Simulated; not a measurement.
The system is VO2.

```
V O
1.0
     4.47875    0.00000    0.00000
     0.00000    4.52951    0.00000
     0.00000    0.00000    3.03751
V O
2 4
Direct
  0.50000 0.50000 0.00000
  0.00000 0.00000 0.50000
  0.79027 0.19167 0.00000
  0.20973 0.80833 0.00000
  0.70973 0.69167 0.50000
  0.29027 0.30833 0.50000
```

The cell is a database's computed one.

```yaml
Program: an electronic-structure code
Task: relaxation of cell and atoms
Functional: PBE
Potentials_or_basis: built-in PAW
Cutoff: "420 eV (not typed: the program's choice for these potentials)"
k_mesh: 6 × 6 × 9
Occupations: fermi-dirac, width 0.05 eV
Spin: collinear spin, ferromagnetic start
Starting_moments: "[2.0, 2.0, 0.0, 0.0, 0.0, 0.0] μB"
```

At the start: volume 10.27 Å³/atom.

Q: How do energy, volume and symmetry change on relaxing?

A: It ends after 9 steps and the volume is 9.94 Å³/atom (-3.2 %); space group P4_2/mnm (No. 136, to 0.05 Å); moment 2.00 μB per cell.

The path:
```
step  energy change (eV)  largest force (eV/Å)  volume (Å³)
   1              0.0000                0.2720        61.62
   2             -0.2154                0.5310        60.35
   3             -0.2846                0.1477        58.79
   4             -0.2931                0.0625        59.64
   5             -0.2942                0.0059        59.63
   6             -0.2941                0.0002        59.65
   7             -0.2926                0.0002        59.65
   8             -0.2929                0.0010        59.64
   9             -0.2927                0.0010        59.64
```

Final structure:
```
V O
1.0
     4.58339    0.00000    0.00000
     0.00000    4.58461    0.00000
     0.00000    0.00000    2.83821
V O
2 4
Direct
  0.50000 0.50000 0.00000
  0.00000 0.00000 0.50000
  0.79999 0.19984 0.00000
  0.20001 0.80016 0.00000
  0.70001 0.69984 0.50000
  0.29999 0.30016 0.50000
```

Caveat: the plane-wave basis is chosen anew once the cell has moved, so the energies of steps on either side of that aren't comparable; the pressure holds a Pulay correction of +0.8 GPa for the finite cutoff.

The PBE cell relaxation behind this (6 atoms in its input) needed 49 s (wall time) on 2 threads of Intel Xeon Platinum 8488C (Sapphire Rapids), with a peak memory of 0.59 GiB. Launch command: `dft run input.yaml --threads 2 --pin off --max-ram 5632MiB --backend cpu --events-out ev --progress --plain --runs-dir out`. The host was shared with other jobs. The program was a development build.
